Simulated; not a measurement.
**Relaxation of PIr2**

These are results of DFT PBEsol, scalar-relativistic, plane waves, PAW, not measurements. Run with 420 eV cutoff, 10×10×6 k-mesh, Gaussian smearing of 0.10 eV, no spin polarisation.

What was changed: biaxial strain in the a-b plane, c and atoms relaxed: -1.5 %.

Spin–orbit coupling is left out, which can shift energies with elements as heavy as these.

Command:

```bash
dft run input.yaml --threads 1 --pin off --max-ram 2560MiB --backend cpu --events-out ev --progress --plain --runs-dir out
```

Input:

```yaml
crystal:
  lattice:
    - [2.7248469072, 2.7248469072, 0.0]
    - [-2.7248469072, 2.7248469072, 0.0]
    - [0.0, 0.0, 5.5824782323]
  atoms:
    - { symbol: P, position: [0.0, 0.0, 0.0] }
    - { symbol: P, position: [0.5, 0.5, 0.5] }
    - { symbol: Ir, position: [0.0, 0.5, 0.75] }
    - { symbol: Ir, position: [0.5, 0.0, 0.75] }
    - { symbol: Ir, position: [0.5, 0.0, 0.25] }
    - { symbol: Ir, position: [0.0, 0.5, 0.25] }
basis:
  ecutwfc: 420
kpoints:
  mp_grid: { grid: [10, 10, 6] }
hamiltonian:
  xc: pbesol
scf:
  occupations: { method: gaussian, width: 0.1 }
output:
  forces: true
  stress: true
  eigenvalues: true
relax:
  adjacent_minimum: "off"
  f_tol: 0.008
  max_steps: 40
  cell: { stress_tol: 0.015, fix: [a, b, gamma] }
```

F is the free energy. Steps run on the plane waves of an earlier cell, but the last one, and at times one on the way, on a freshly chosen basis, so a repeated geometry can differ a little in energy. The held parts of the cell keep their stress, so P needn't end at zero.

Steps:

```
step F − F(1) (eV) largest force component (eV/Å) V (Å³/atom) P (GPa)
   1         0.0000                           0.000       13.816     7.12
   2        -0.0004                           0.000       13.772     8.16
   3        -0.0006                           0.000       13.790     7.73
   4        -0.0006                           0.000       13.790     7.73
```

Relaxed structure:

```xyz
6
Lattice="2.7248 2.7248 0.0000 -2.7248 2.7248 0.0000 0.0000 0.0000 5.5720" Properties=species:S:1:pos:R:3 pbc="T T T"
P     0.0000    0.0000    0.0000
P     0.0000    2.7248    2.7860
Ir   -1.3624    1.3624    4.1790
Ir    1.3624    1.3624    4.1790
Ir    1.3624    1.3624    1.3930
Ir   -1.3624    1.3624    1.3930
```

The structure is tetragonal, space group I4/mmm (No. 139). The conventional cell has a = 3.854 Å, b = 3.854 Å, c = 5.572 Å, α = 90.00°, β = 90.00°, γ = 90.00°. Around P (site symmetry 4/mmm) lie 8 Ir at 2.38 Å. Around Ir (site symmetry -4m2) lie 4 P at 2.38 Å and 6 Ir at 2.72 to 2.79 Å.

The run converged. It took 2 min on 1 thread of Arm Neoverse N1 (shared host), peak memory 0.5 GiB.